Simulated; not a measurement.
MnIr:

```
Ir Mn
1.0
     2.72590    0.00000    0.00000
     0.00000    2.72590    0.00000
     0.00000    0.00000    3.64300
Ir Mn
1 1
Direct
  0.00000 0.00000 0.00000
  0.50000 0.50000 0.50000
```

Base run:

| Quantity | Value |
| --- | --- |
| Program | unnamed code |
| Functional | PBE |
| Potentials or basis | built-in PAW |
| Cutoff | 420 eV (not typed: the program's choice for these potentials) |
| k mesh | 8 × 8 × 6 |
| Occupations | fermi-dirac, width 0.05 eV |
| Spin | collinear spin, ferromagnetic start |
| Starting moments | [0.1434782609, 0.9565217391] μB |
| Fixed moment | 1.1 μB |

Its results: pressure -12.8 GPa; site moments Ir -0.21; Mn +1.32 μB.

After a change of settings the same cell gave: pressure -3.5 GPa; site moments Ir -0.12; Mn +2.40 μB. Which change was it?
A. fixed moment from 1.1 μB to 4.6 μB; moments at the start from [0.14, 0.96] to [0.6, 4.0]
B. fixed moment from 1.1 μB to 2.3 μB; moments at the start from [0.14, 0.96] to [0.3, 2.0]
C. fixed moment from 1.1 μB to 5.8 μB; moments at the start from [0.14, 0.96] to [0.76, 5.04]
D. fixed moment from 1.1 μB to 6.9 μB; moments at the start from [0.14, 0.96] to [0.9, 6.0]

B.

Caveats: the total moment is fixed, so each spin has its own Fermi level; the thresholds are loose for stress; the starting moments weren't kept (some runs).

Cost: 7 timed runs behind this (PBE single point; inputs of 2 atoms) took 2.5 to 3.3 s of wall time each (median 2.8 s), on 2 threads of Arm Neoverse V2. Launch command: `dft run input.yaml --threads 2 --pin off --max-ram 5632MiB --backend cpu --events-out ev --progress --plain --runs-dir out`. The hosts were shared, so the times are rough. The program was a development build.
